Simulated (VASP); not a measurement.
**SiTe2 under changes of volume**

One of the cells (26.056 Å³/atom); the others are scaled copies at fixed shape and fractional positions:

```
Te Si
1.0
     3.71598    0.00000    0.00000
    -1.85799    3.21814    0.00000
     0.00000    0.00000    6.53648
Te Si
2 1
Direct
  0.66667 0.33333 0.24988
  0.33333 0.66667 0.75012
  0.00000 0.00000 0.00000
```

The cell comes from a database or a generator and needn't be the stable form of this composition.

| Quantity | Value |
| --- | --- |
| Program | VASP 6.6.1 |
| Functional | LDA |
| Potentials or basis | VASP PAW LDA potentials, release 64 (Te, Si) |
| Cutoff | 520 eV |
| k mesh | 8 × 8 × 4 |
| Occupations | fermi-dirac, width 0.05 eV |
| Spin | no spin polarisation |

| volume (Å³/atom) | energy over the lowest point (meV/atom) | pressure (GPa) | largest force (eV/Å) |
| --- | --- | --- | --- |
| 25.013 | 9.03 | 2.9 | 0.309 |
| 25.535 | 2.09 | 1.4 | 0.142 |
| 26.056 | 0.00 | 0.0 | 0.013 |
| 26.577 | ? | ? | ? |
| 27.098 | 8.38 | -2.4 | 0.287 |

What does the run at 26.577 Å³/atom give?

Energy over the lowest point 2.25 meV/atom; pressure -1.3 GPa; largest force 0.155 eV/Å.

Worked out: A Birch-Murnaghan fit of order 2 (a polynomial in V^(-2/3)) to the other rows has its minimum at 26.04 Å³/atom with B0 = V·E''(V) = 67 GPa at fixed shape and positions, which overstates the stiffness. It gives 2.22 meV/atom at 26.577 Å³/atom, against the run's 2.25, and -dE/dV = -1.3 GPa, against -1.3.

Energies are extrapolated to zero smearing.

Cost: 5 timed runs behind this (LDA equation of state; inputs of 3 atoms) needed 15 to 17 s of wall time each (median 16 s), on one MPI rank of Intel Xeon Platinum 8488C (Sapphire Rapids). Launch command: `mpirun -np 1 vasp_std > vasp.out`. The hosts were shared, so the times are rough.
